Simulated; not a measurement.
BaCd under strain

All numbers below come from DFT PBE, scalar-relativistic, plane waves, PAW. Run with 420 eV cutoff, 10×10×10 k-mesh, Gaussian smearing of 0.10 eV, no spin polarisation.

Starting point, cell and atoms relaxed:

```
CELL_PARAMETERS angstrom
4.26448 0.00000 0.00000
0.00000 4.26448 0.00000
0.00000 0.00000 4.26448
ATOMIC_POSITIONS crystal
Ba 0.00000 0.00000 0.00000
Cd 0.50000 0.50000 0.50000
```

Deformation: biaxial strain in the a-b plane, with the length and tilt of c and the atoms relaxed, all within the symmetry that the strain leaves. Energies are extrapolated to zero smearing.

| strain (%) | ΔE (meV/atom) | a (Å) | b (Å) | c (Å) |
| --- | --- | --- | --- | --- |
| -6.0 | 32.3 | 4.009 | 4.009 | 4.514 |
| -4.0 | 14.5 | 4.094 | 4.094 | 4.409 |
| -2.0 | 3.6 | 4.179 | 4.179 | 4.332 |
| +0.0 | 0.0 | 4.264 | 4.264 | 4.264 |
| +2.0 | 3.5 | 4.350 | 4.350 | 4.207 |
| +4.0 | 14.2 | 4.435 | 4.435 | 4.158 |
| +6.0 | 31.8 | 4.520 | 4.520 | 4.105 |

(1) What stiffness (1/V) d²E/dε² at zero strain does a cubic fit over all points give?

(2) How does the free axis c answer a small strain?

Results:

(1) A cubic fit gives (1/V) d²E/dε² = 74 GPa at zero strain (twice the biaxial modulus).

(2) Between the innermost points its strain is -0.73 times the applied one.

Wall times with 2 atoms in the input, where recorded: PBE single point, 5.2 s; PBE cell relaxation (6 runs), 41 to 53 s each. They ran on one thread (processor not recorded). Launch command: `dft run input.yaml --threads 1 --pin off --max-ram 1331MiB --backend cpu --events-out ev --progress --plain --runs-dir out`. The times give a sense of scale, and aren't a controlled comparison. The program was a development build.
